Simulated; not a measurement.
Tc: changes ranked by their effect on the pressure

```xyz
1
Lattice="0.0000 1.9500 1.9500 1.9500 0.0000 1.9500 1.9500 1.9500 0.0000" Properties=species:S:1:pos:R:3 pbc="T T T"
Tc    0.0000    0.0000    0.0000
```

The cell comes from COD entry 1534910, which wasn't checked; take it as a given geometry.

Level of theory: DFT, PBE, all-electron LAPW, scalar-relativistic.

Settings: a Γ-centred 18×18×18 k mesh, Fermi–Dirac smearing of 0.03 eV, basis error target 0.25 meV/atom, no spin polarisation.

In this reference run the pressure is -6.2 GPa (positive in compression). Each change below is made alone, on the same k mesh, with fractional coordinates held unless an atom is moved; x, y and z are the Cartesian axes.

(1) Order the changes by the shift of the pressure, most negative first.
A. functional r2scan
B. volume scaled by 1.025
C. functional pbesol
D. z strained by -4 % at fixed volume
E. equal xy, yz and zx engineering shear strains of +4 %
F. no relativity

## Answers

(1) C (-8.9 GPa), B (-6.3 GPa), A (-4.8 GPa), D (+0.3 GPa), E (+1.3 GPa), F (+5.4 GPa).

Timing: 7 timed runs behind this took 19 to 70 s of wall time each (median 32 s), on one thread of Arm Neoverse V1 (where recorded). Launch command: `dft run input.yaml --threads 1 --pin off --max-ram 2048MiB --backend cpu --events-out ev --progress --plain --runs-dir out`. Some hosts were shared, and the program was a development build.
